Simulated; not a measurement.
Crystal: Cd2SeS.

```
CELL_PARAMETERS angstrom
4.29765 0.00000 0.00000
-2.14883 3.72188 0.00000
0.00000 0.00000 7.00787
ATOMIC_POSITIONS crystal
Cd 0.33333 0.66667 0.00964
Cd 0.00000 0.00000 0.49023
Se 0.33333 0.66667 0.62575
S 0.00000 0.00000 0.12238
```

The cell comes from a database or a generator and needn't be the stable form of this composition.

```yaml
Program: an electronic-structure code
Task: single point
Functional: PBE
Potentials_or_basis: all-electron LAPW, scalar-relativistic
Cutoff: 267 eV (chosen from the basis error)
Basis_error_allowed: 0.001 eV/atom
k_mesh: 7 × 7 × 4
Occupations: fermi-dirac, width 0.05 eV
Spin: no spin polarisation
```

On this cell: pressure -0.3 GPa; largest force 0.040 eV/Å; band gap on the k mesh 0.68 eV, direct.

The same run follows on a disturbed copy (atoms moved at random, drawn with an rms of 0.05 Å):

```
Cd Se S
1.0
     4.29765    0.00000    0.00000
    -2.14883    3.72188    0.00000
     0.00000    0.00000    7.00787
Cd Se S
2 1 1
Direct
  0.32589 0.66516 0.01239
  0.99756 0.00265 0.49591
  0.34341 0.66338 0.62425
  0.00780 0.99510 0.12121
```

Problem. What changes?

Solution. The energy moves by +7.7 meV/atom; pressure -0.1 GPa; largest force 0.436 eV/Å; band gap on the k mesh 0.69 eV, direct.

Forces in eV/Å, atoms in the order of the input:
```
Cd   0.299 -0.082 -0.059
Cd   0.320 -0.084 -0.283
Se  -0.318  0.077  0.190
S   -0.300  0.090  0.153
```

Stress tensor (GPa, compression positive):
```
 0.18  0.14 -0.59
 0.14  0.26  0.16
-0.59  0.16 -0.78
```

Run times: of two timed runs behind this (PBE single point; inputs of 4 atoms), the shorter needed 38 s of wall time and the longer 2.4 min, on 2 threads of Arm Neoverse V2. Launch command: `dft run input.yaml --threads 2 --pin off --max-ram 6144MiB --backend cpu --events-out ev --progress --plain --runs-dir out`. The hosts were shared, and the program was a development build.
